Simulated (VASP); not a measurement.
# BP: convergence, self-consistent run

BP, P1 (no. 1), 2 atoms in the cell. PBE; PAW potentials P, B (PBE set). VASP 6.6.1. The atoms are moved at random off their ideal places.

Wanted: energy within 1 meV/atom; forces within 0.005 eV/Å; pressure within 0.1 GPa.

POSCAR:
```
BP
1.0
    0.0000000000      2.2690000000      2.2690000000
    2.2690000000      0.0000000000      2.2690000000
    2.2690000000      2.2690000000      0.0000000000
P B
1 1
Direct
    0.7497330000      0.7512330000      0.7511170000
   -0.0013250000      0.0037340000     -0.0059610000
```

## One numerical tag moved

| One numerical tag moved | Energy less reference (meV/atom) | Forces, largest deviation (eV/Å) | Pressure (GPa) | SCF iterations | Time (s) |
|---|---|---|---|---|---|
| default | 0.0 | 0.0000 | 0.95 | 13 | 28 |
| NDAV = 2 | 0.0 | 0.0000 | 0.95 | 13 | 25 |
| NBLK = 64 | 0.0 | 0.0000 | 0.95 | 13 | 27 |
| LMAXPAW = 0 | 0.0 | 0.0005 | 0.95 | 13 | 25 |
| LDIAG = F | 0.0 | 0.0000 | 0.95 | 13 | 29 |
| LMAXPAW = -1 | -10.3 | 0.0010 | 0.28 | 13 | 25 |
| LCORR = F | 0.0 | 0.0000 | 0.95 | 13 | 26 |
| NDAV = 8 | 0.0 | 0.0000 | 0.95 | 13 | 26 |
| EBREAK = 1e-10 | 0.0 | 0.0000 | 0.95 | 13 | 28 |

Chosen: default; no other choice that stays within half of the tolerance saves 30 % of the time.

## The input

INCAR:
```
SYSTEM = BP
  PREC = Accurate
  ENCUT = 520
  EDIFF = 1E-7
  ISMEAR = 0
  SIGMA = 0.02
  LREAL = .FALSE.
  LASPH = .TRUE.
  ALGO = Normal
  NELM = 100
  ISIF = 2
  LWAVE = .FALSE.
  LCHARG = .FALSE.
```

KPOINTS:
```
k-points
0
Gamma
  8 8 8
```

Commands:
```
cat potpaw_PBE.64/P/POTCAR potpaw_PBE.64/B/POTCAR > POTCAR
mpirun -np 1 vasp_std > vasp.out
```

The chosen input took VASP 6.6.1 28 s on 1 core (Intel Xeon Platinum 8375C @ 2.90GHz (Ice Lake)), a shared host.

## An input that fails: LMAXPAW = -1 without LASPH

It runs to its end, but against the unchanged starting input it is off by 10.3 meV/atom in the energy, 0.0010 eV/Å in the forces, 0.68 GPa in the pressure.

Changes against the starting input:
```
- LASPH = True
+ LASPH = False
+ LMAXPAW = -1
```
